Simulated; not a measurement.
## ThB2Pt2C under several functionals and dispersion corrections (calculated)

Starting cell:

```
B C Pt Th
1.0
    -1.91916    1.91916    5.47029
     1.91916   -1.91916    5.47029
     1.91916    1.91916   -5.47029
B C Pt Th
2 1 2 1
Direct
  0.63635 0.63635 0.00000
  0.36365 0.36365 0.00000
  0.50000 0.50000 0.00000
  0.25000 0.75000 0.50000
  0.75000 0.25000 0.50000
  0.00000 0.00000 0.00000
```

Plane waves and PAW, scalar-relativistic (no spin–orbit coupling), 8×8×8 k-mesh. No spin polarisation. In the setting of the table the starting cell (space group I4/mmm) has 6.107 × 6.107 × 6.107 Å, angles 143.4 / 143.4 / 52.8°. Each functional was followed to zero pressure with shape and atoms relaxed, then fitted over four more volumes from -2 to +6 % of it.

What cell, stiffness and gap does each give?


```tsv
functional	V0 (Å³/atom)	cell	B0 (GPa)	B′ from the pressures	gap on the mesh	cutoff (eV)
r2SCAN + rVV10	13.22	6.085 × 6.085 × 6.085 Å, angles 143.5 / 143.5 / 52.6°	234	4.5	zero (metallic on this mesh)	500
RPBE + D4	12.99	6.034 × 6.034 × 6.034 Å, angles 143.3 / 143.3 / 52.9°	232	4.6	zero (metallic on this mesh)	420
```

The volumes span 1.7 %, from RPBE + D4 to r2SCAN + rVV10, while B0 hardly moves (232 to 234 GPa). Pairwise dispersion terms leave out the screening by a metal's electrons, and so tend to pull metals in too far. Of 3 runs of this kind 1 is left out: 1 is in doubt (a loose fit, a gap or moment that comes and goes along the fit, no cell at zero pressure, a state that may not be the lowest or a known fault).

Caveats: pairwise dispersion coefficients are little tested past Rn (RPBE + D4); the starting cell was relaxed in this study with PBE, without a dispersion term; the structure was taken from the Materials Project database, whose cells are computed, and wasn't matched to a measured crystal.

Points behind the fit for r2SCAN + rVV10:

```tsv
V (Å³/atom)	E − Emin (meV/atom)	P (GPa)
12.955	4.00	4.93
13.220	0.00	0.00
13.484	3.75	-4.43
13.748	14.39	-8.38
14.013	31.18	-11.93
```

Timing: 12 of the runs behind this (inputs of 6 atoms) took 4.5 to 16 s of wall time each (median 8.9 s), on 8 threads of Arm Neoverse V2. Launch command: `dft run input.yaml --threads 8 --pin off --max-ram 12288MiB --backend cpu --events-out ev --progress --plain --runs-dir out`. The hosts were shared, so the times are rough. The program was a development build.
